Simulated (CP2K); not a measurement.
**MnSe under changes of volume**

One of the cells (24.642 Å³/atom); the others are scaled copies at fixed shape and fractional positions:

```
Se Mn
1.0
     4.11536    0.00000    0.00000
     2.05768    3.56401    0.00000
     2.05768    1.18800    3.36018
Se Mn
1 1
Direct
  0.75000 0.75000 0.75000
  0.00000 0.00000 0.00000
```

* Program: CP2K 2026.2
* Functional: LDA
* Potentials or basis: GTH_POTENTIALS Se GTH-PADE-q6, Mn GTH-PADE-q15; TZVP-MOLOPT-PBE-GTH, TZVP-MOLOPT-SR-GTH basis
* Density cutoff: 6803 eV
* k mesh: 8 × 8 × 8
* Occupations: fermi-dirac, width 0.1 eV
* Spin: collinear spin, ferromagnetic start
* Starting moments: [0.0, 4.0] μB

```tsv
volume (Å³/atom)	energy over the lowest point (meV/atom)	pressure (GPa)	moment (μB per cell)
23.164	1.05	0.5	4.73
23.656	0.00	-0.4	4.79
24.149	1.92	-1.4	4.83
24.642	6.75	-2.3	4.86
25.135	?	?	?
25.628	24.35	-3.9	4.92
26.121	36.66	-4.6	4.94
```

Task: What does the run at 25.135 Å³/atom give?

Result: Energy over the lowest point 14.33 meV/atom; pressure -3.1 GPa; moment 4.89 μB per cell.

Worked out: A Birch-Murnaghan fit of order 3 (a polynomial in V^(-2/3)) to the other rows has its minimum at 23.58 Å³/atom with B0 = V·E''(V) = 48 GPa (rough, since the energies scatter). It gives 14.30 meV/atom at 25.135 Å³/atom, against the run's 14.33, and -dE/dV = -2.9 GPa, against -3.1. A parabola through the other rows of the moment, of slope 0.0563 μB per Å³/atom there, gives 4.90 μB, against the run's 4.89.

Energies are extrapolated to zero smearing.

Caveats: the basis of atomic orbitals isn't converged, which shifts pressures, moduli and gaps; a cell with one magnetic atom can't hold antiferromagnetic order, which such compounds often take.

Timing: 7 timed runs behind this (LDA single point; inputs of 2 atoms) took 28 to 35 s of wall time each (median 29 s), on one thread of Intel Xeon 6975P-C (Granite Rapids). Launch command: `OMP_NUM_THREADS=1 cp2k.psmp -i mnse_eos.inp -o mnse_eos.out`. The hosts were shared with other jobs.
